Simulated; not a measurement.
## Ni₃Sn: how the energy converges with the cutoff

Ni₃Sn, Pmmn, a = 4.225 Å, b = 5.278 Å, c = 4.497 Å. The structure is a Materials Project entry; whether it is the stable form wasn't checked. The program: PBE, PAW, cutoff varied, Γ-centred 8×8×8 mesh on 8 atoms, Gaussian smearing 0.10 eV; no spin polarisation. Single points at one geometry, the cutoff alone changed; ΔE is the energy at zero smearing over the run at 850 eV (runs within 0.3 meV/atom of it are left out). The runs up to 380 eV lie under the cutoff recommended for these PAW datasets.

```tsv
cutoff (eV)	ΔE (meV/atom)
150	77320.15
200	12642.30
250	1966.39
300	218.99
350	16.59
380	4.93
420	?
460	1.65
520	0.66
600	0.42
```

Q: Assume ΔE falls exponentially with the cutoff, fit y = ln ΔE against x, the cutoff in eV, to the other rows, and predict the missing value.

A: y = 11.256, 9.445, 7.584, 5.389, 2.809, 1.595, 0.501, -0.416, -0.868. Means x = 356.7, y = 4.1439; Σ(Δx)² = 179000, ΣΔxΔy = -5129; the slope is their ratio. y = 14.36 − 0.02865 x, a factor of ten per 80 eV. At 420 eV this gives ΔE = 10.25 meV/atom. The run gave 2.94, a ratio of 3.49. Between neighbouring rows the decay runs from a factor of ten per 45 eV to one per 408 eV, so one exponential is only a rough guide. The fast fall gives way to a slow tail.

Time and hardware: 12 of the runs behind this (PBE single point; inputs of 8 atoms) needed 23 s to 1.9 min of wall time each (median 43 s), on 2 threads of Intel Xeon at 2.5 GHz (Skylake/Cascade Lake) or Intel Xeon at 2.7 GHz. Launch command: `dft run input.yaml --threads 2 --pin off --max-ram 5120MiB --backend cpu --events-out ev --progress --plain --runs-dir out`. The hosts were shared, and the program was a development build.
